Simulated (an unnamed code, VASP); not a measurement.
# Two plane-wave programs on In4P3

INCAR

```
SYSTEM = In4P3
ALGO     = Fast           ! electronic algorithm
DIPOL    = 0.5 0.5 0.500
EDIFF    = 1E-6           ! SCF threshold, eV
ENCUT    = 520            ! plane-wave cutoff, eV
GGA      = PS             ! functional
IDIPOL   = 3            
ISIF     = 2              ! what is computed and relaxed
ISMEAR   = 0              ! smearing method
LASPH    = .TRUE.         ! aspherical terms in the spheres
LCHARG   = .TRUE.         ! write CHGCAR
LDIPOL   = .TRUE.       
LELF     = .TRUE.         ! ELF
LREAL    = .FALSE.        ! projectors in reciprocal space
LVACPOTAV= .TRUE.       
LVHAR    = .TRUE.       
LWAVE    = .FALSE.        ! write WAVECAR
NBANDS   = 42             ! bands
NELM     = 100            ! most SCF steps
PREC     = Accurate       ! precision mode
SIGMA    = 0.05           ! smearing width, eV
```

Contents of KPOINTS:

```
k-points
0
G
  8 8 1
  0 0 0
```

Contents of POSCAR:

```
In4P3
1.0
    4.1565024139      0.0000000000      0.0000000000
    0.0000000000      4.1565024139      0.0000000000
    0.0000000000      0.0000000000     23.8172731287
In P
4 3
Direct
    0.5000000000      0.5000000000      0.3148975099
    0.0000000000      0.0000000000      0.4382991700
    0.5000000000      0.5000000000      0.5617008300
    0.0000000000      0.0000000000      0.6851024901
    0.5000000000      0.0000000000      0.3765983399
    0.0000000000      0.5000000000      0.5000000000
    0.5000000000      0.0000000000      0.6234016601
```

Input for the unnamed code:

```yaml
crystal:
  lattice:
    - [4.1565024139, 0.0, 0.0]
    - [0.0, 4.1565024139, 0.0]
    - [0.0, 0.0, 23.8172731287]
  atoms:
    - { symbol: In, position: [0.5, 0.5, 0.3148975099] }
    - { symbol: P, position: [0.5, 0.0, 0.3765983399] }
    - { symbol: In, position: [0.0, 0.0, 0.43829917] }
    - { symbol: P, position: [0.0, 0.5, 0.5] }
    - { symbol: In, position: [0.5, 0.5, 0.56170083] }
    - { symbol: P, position: [0.5, 0.0, 0.6234016601] }
    - { symbol: In, position: [0.0, 0.0, 0.6851024901] }
basis:
  ecutwfc: 420
kpoints:
  mp_grid: { grid: [8, 8, 1] }
hamiltonian:
  xc: pbesol
scf:
  occupations: { method: gaussian, width: 0.05 }
output:
  forces: true
  stress: true
  eigenvalues: true
efield:
  axis: 3
  dipole_correction: true
```

Alike in both runs: task single point; functional PBEsol; k mesh 8 × 8 × 1; occupations gaussian, width 0.05 eV; no spin polarisation.

|  | VASP | unnamed code |
| --- | --- | --- |
| version | VASP 6.6.1 | unnamed code |
| potentials or method | VASP PAW PBE potentials, release 64 (In_d, P) | scalar-relativistic, plane waves, PAW |
| plane-wave cutoff (eV) | 520 | 420 |
| valence electrons in the cell | 67 | 67 |

```csv
,VASP,unnamed code,unnamed code less VASP
gap on the k mesh at the Fermi level (eV),none,none,-
rms of the force components (eV/Å),0.239,0.236,-0.0021
"work function, face that differs most (eV)",4.66,4.64,-0.020
```

A gap of «none» marks a metal or a gap that the smearing closes. The functional is the same, so the differences come from potentials, cutoffs and numerics.

Caveats: the PAW data sets were made with another functional, which shifts forces and pressure a little (VASP).
